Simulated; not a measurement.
A plane-wave DFT run (scalar-relativistic PAW potentials unless the input names others): input and command.

```yaml
crystal:
  lattice:
    - [3.6119090564, 0.0, 0.0]
    - [-1.8059545282, 3.128004999, 0.0]
    - [0.0, 0.0, 6.23526327]
  atoms:
    - { symbol: Mg, position: [0.0, 0.0, 0.0] }
    - { symbol: Cl, position: [0.3333333333, 0.6666666667, 0.2609957366] }
    - { symbol: Cl, position: [0.6666666667, 0.3333333333, 0.7390042634] }
basis:
  ecutwfc: 420
  xc_grid: 1
kpoints:
  mp_grid: { grid: [9, 9, 4] }
hamiltonian:
  xc: pbesol
scf:
  occupations: { method: gaussian, width: 0.02 }
  convergence: { dr2_threshold: 1.0e-06 }
output:
  forces: true
  eigenvalues: true
  stress: true
```

```bash
dft run input.yaml --threads 1 --pin off --max-ram 1331MiB --backend cpu --events-out ev --progress --plain --runs-dir out
```

Abridged log:
```
Warning: scf.convergence.dr2_threshold = 1e-6 eV is looser than this run's default, which is 1e-7 eV or tighter. The error in the forces grows as the threshold's square root, so leave the key out unless less accurate forces are enough
Warning: output.stress: scf.convergence.dr2_threshold = 1e-6 eV is looser than the 3e-10 eV advised for a printed stress (1e-10 eV for each atom of the cell: 3). ...
Basis set: ecut = 420 eV, 1353 PW (Γ)
Bands: 16, of which v1, the nominal top of the filled ones, is band 12 counted from 1 (11 counted from 0)
Symmetry: 12 space group operations
k-points: 43 of 324
SCF iter   1: F=—  HF=-4038.891662 eV  |F-HF|=—  |Δ(HF+E_count)|=         —  Δρ=3.72e-3  dr2=1.37e-2  ethr=1.77e-3  ⟨swp⟩=8.0  Hψ=3849  notcnv=0
SCF iter   2: F=—  HF=-4038.887815 eV  |F-HF|=—  |Δ(HF+E_count)|=   3.85e-3  Δρ=1.33e-3  dr2=1.56e-3  ethr=5.72e-5  ⟨swp⟩=2.9  Hψ=1561  notcnv=0
SCF iter   3: F=—  HF=-4038.887548 eV  |F-HF|=—  |Δ(HF+E_count)|=   2.67e-4  Δρ=4.18e-4  dr2=1.04e-4  ethr=6.51e-6  ⟨swp⟩=2.0  Hψ=942  notcnv=0
SCF iter   4: F=—  HF=-4038.887583 eV  |F-HF|=—  |Δ(HF+E_count)|=   3.46e-5  Δρ=6.50e-5  dr2=3.20e-6  ethr=4.33e-7  ⟨swp⟩=2.1  Hψ=1036  notcnv=0
SCF iter   5: F=-4038.887587 eV  HF=-4038.887586 eV  |F-HF|=4.80e-7  |Δ(HF+E_count)|=   3.11e-6  Δρ=1.70e-5  dr2=1.68e-7  ethr=1.33e-8  ⟨swp⟩=2.2  Hψ=1035  notcnv=0
SCF iter   6: F=-4038.887587 eV  HF=-4038.887587 eV  |F-HF|=1.79e-8  |Δ(HF+E_count)|=   5.27e-7  Δρ=3.60e-6  dr2=8.15e-9  ethr=7.00e-10  ⟨swp⟩=2.1  Hψ=2507  notcnv=0
SCF 1 converged in 6 iterations: F = -4038.887587 eV  dr2 = 8.15e-9
SCF converged after 6 iterations
Free energy (F): -4038.887587 eV
Harris-Foulkes:  -4038.887587 eV  (|F-HF|=1.79e-8)
Internal energy: -4038.887587 eV  (E = F + TS)
E sigma→0 (E₀):  -4038.887587 eV
Fermi energy:    3.994675 eV
--- Forces (eV/Å), atoms counted from 1 ---
  atom   1  Mg     0.00000000     0.00000000     0.00000000
  atom   2  Cl     0.00000000     0.00000000    -1.49251417
  atom   3  Cl     0.00000000     0.00000000     1.49251417
--- Stress (GPa, compression-positive) ---
       -3.095905       0.000000       0.000000
        0.000000      -3.095905       0.000000
        0.000000       0.000000     -10.019117
  P = ⅓ Tr σ = -5.4036 GPa (-54.036 kbar)
```

Apart from outputs and empty bands, the input differs from a reference run on usual settings in scf.convergence.dr2_threshold: not typed → 1e-06; basis.xc_grid: not typed → 1. The reference, at the same geometry (not necessarily relaxed), gave pressure -5.40 GPa, largest force 1.493 eV/Å, gap on the mesh 4.41 eV. This run converged in 6 SCF iterations (reference: 6) with an energy at zero smearing 0.01 meV/atom below the reference's, pressure -5.40 GPa, largest force 1.493 eV/Å, gap on the mesh 4.41 eV.

Run times: of two timed runs behind this (inputs of 3 atoms), the shorter needed 6.2 s of wall time and the longer 7.4 s, on one thread (processor not recorded). Among them: PBEsol single point, 6.2 s. The program was a development build.
